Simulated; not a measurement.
A first try at a convergence test of the k-point mesh of Al₃Cu, space group P4/mmm, using the program through its Python package.

Script `al3cu_kconv.py`:
```python
"""Convergence of Al3Cu with the k-point mesh."""

import dft as az
from tabulate import tabulate

config = {
    "cutoff": 450,
    "smearing": "methfessel_paxton",
    "sigma": 0.05,
    "xc": "pbesol",
    "n_empty": -2,
}


def main() -> None:
    structure = (
        az.Lattice.from_parameters(2.778405, 2.778405, 7.513403, alpha=90, beta=90, gamma=90)
        .space_group(123, hermann_mauguin="P4/mmm")
        .atom("Al", (0.0, 0.0, 0.5))
        .atom("Al", (0.5, 0.5, 0.226116))
        .atom("Cu", (0.0, 0.0, 0.0))
    )

    calculation = structure.calculation()
    calculation = calculation.basis(config["cutoff"])
    calculation = calculation.occupations(config["smearing"], width=config["sigma"])
    calculation = calculation.functional(config["xc"])
    calculation = calculation.scf(extra_bands=config["n_empty"])
    calculation = calculation.forces()
    calculation = calculation.stress()

    rows = []
    for value in [0.8, 0.6, 0.5, 0.4, 0.33]:
        report = calculation.kpoints(spacing=value).run(threads=1).report
        rows.append((value, report["free_energy_ev"] / len(report["lattice"]["sites"]), report["n_iterations"], sum(report["stress_gpa"][i][i] for i in range(3)) / 3, max(abs(f) for row in report["forces_ev_ang"] for f in row), report["n_kpoints"]))

    print(tabulate(rows, headers=["spacing (1/A)", "F/atom (eV)", "iterations", "P (GPa)", "max component (eV/A)", "k-points"], floatfmt=".4f", tablefmt="github"))

    # the last row is the reference
    for row in rows[:-1]:
        shift = 1000 * (row[1] - rows[-1][1])
        print(f"{row[0]}: {shift:+.2f} meV/atom" + ("  (within 2 meV)" if abs(shift) < 2 else ""))


if __name__ == "__main__":
    main()
```

Running `python al3cu_kconv.py` prints:
```text
Traceback (most recent call last):
  File "al3cu_kconv.py", line 46, in <module>
    main()
    ~~~~^^
  File "al3cu_kconv.py", line 34, in main
    report = calculation.kpoints(spacing=value).run(threads=1).report
             ~~~~~~~~~~~~~~~~~~~~~~~~~~~~~~~~~~~~~~^^^^^^^^^^^
  ...
dft.RefusalError: YAML parse error: error: line 24 column 18: invalid u64
  --> <input>:24:18
   |
22 |   xc: pbesol
23 | scf:
24 |   n_extra_bands: -2
   |                  ^ invalid u64
25 |   occupations:
26 |     method: methfessel_paxton
   |
```
(Library frames cut from the traceback.)

What is wrong, and how is it mended?

The fault: a negative count of extra bands. The change:

```diff
--- before
+++ after
@@ -10,3 +10,2 @@
     "xc": "pbesol",
-    "n_empty": -2,
 }
@@ -27,3 +26,2 @@
     calculation = calculation.functional(config["xc"])
-    calculation = calculation.scf(extra_bands=config["n_empty"])
     calculation = calculation.forces()
```

After the fix:

Running `python al3cu_kconv.py` prints:
```text
|   spacing (1/A) |   F/atom (eV) |   iterations |   P (GPa) |   max component (eV/A) |   k-points |
|-----------------|---------------|--------------|-----------|------------------------|------------|
|          0.8000 |    -2040.5255 |            8 |   -0.7256 |                 0.2241 |          6 |
|          0.6000 |    -2040.5902 |            8 |    0.9175 |                 0.3041 |         12 |
|          0.5000 |    -2040.7279 |            9 |    1.4047 |                 0.4535 |         12 |
|          0.4000 |    -2040.7215 |            6 |    1.0904 |                 0.2089 |         20 |
|          0.3300 |    -2040.7037 |            7 |    0.8363 |                 0.0103 |         20 |
0.8: +178.15 meV/atom
0.6: +113.47 meV/atom
0.5: -24.25 meV/atom
0.4: -17.80 meV/atom
```

Reading the output:
- Pressure is positive in compression.
- This cell is a computed structure, which may not be the phase found in nature.
- Shifts are counted from the finest mesh, which is itself no proven limit.
- Finished in 7 s on 1 thread of Arm Neoverse V1, on a shared host, peak memory 0.38 GiB.
